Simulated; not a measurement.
One relaxed cell of Hg₃S₂F₂ at several levels

A database entry relaxed whole under r2SCAN at zero pressure (I2_13, No. 199):

```xyz
14
Lattice="-4.0912 4.0912 4.0912 4.0912 -4.0912 4.0912 4.0912 4.0912 -4.0912" Properties=species:S:1:pos:R:3 pbc="T T T"
Hg    2.6818    0.0000    2.0456
Hg    1.4095    0.0000    6.1369
Hg    2.0456    2.6818    0.0000
Hg    6.1369    1.4095    0.0000
Hg    0.0000    2.0456    2.6818
Hg    0.0000    6.1369    1.4095
S     2.3632    2.3632    2.3632
S     1.7280    5.8193   -1.7280
S    -1.7280    1.7280    5.8193
S     5.8193   -1.7280    1.7280
F     0.2733    0.2733    0.2733
F    -0.2733    3.8180    0.2733
F     0.2733   -0.2733    3.8180
F     3.8180    0.2733   -0.2733
```

Its volume is 19.57 Å³ an atom, +1.6 % against the entry's 19.26, a cell as deposited in COD (1968).

Single points on this cell with plane-wave PAW DFT (r2SCAN 500 eV, hybrids 420 eV; fermi-dirac occupations of width 0.020 eV; no moments): r2SCAN on a 6×6×6 Γ-centred mesh; r2SCAN with spin-orbit coupling on a 4×4×4 Γ-centred mesh; HSE06 on a 4×4×4 Γ-centred mesh; PBE0 on a 4×4×4 Γ-centred mesh.

What does each level give for gap and charges?

The runs give:

```csv
level,"gap (eV), or kind",pressure (GPa),Bader charge of Hg (e),Bader charge of S (e),Bader charge of F (e)
r2SCAN,2.42,0.0,+0.80,-0.42,-0.78
r2SCAN with spin-orbit coupling,2.39,-0.5,+0.78,-0.40,-0.77
HSE06,3.26,0.7,+0.83,-0.44,-0.80
PBE0,3.95,0.5,+0.83,-0.44,-0.80
```

Under r2SCAN the gap is 2.42 eV, over mesh and band path. HSE06 moves it by +0.83 eV and PBE0 by +1.53 eV; PBE0 keeps its exact exchange at long range, which widens the gap over HSE06's by 0.70 eV on their common mesh. Spin-orbit coupling moves the r2SCAN gap by -0.03 eV. The charge on Hg goes from +0.80 to +0.83 e under HSE06.

Caveats: the relaxation kept the start's symmetry; HSE06 is read on its mesh and at the zone's corners, PBE0 on its mesh alone; hybrid pressures are good to a few tenths of a GPa; pressure is positive in compression.

Cost: 5 timed runs behind this (inputs of 14 atoms) took 73 s to 5.2 min of wall time each (median 1.8 min), on 4 threads of Intel Xeon 6975P-C (Granite Rapids). Launch command: `dft run input.yaml --threads 4 --pin off --max-ram 10240MiB --backend cpu --events-out ev --progress --plain --runs-dir out`. The hosts were shared, and the program was a development build.
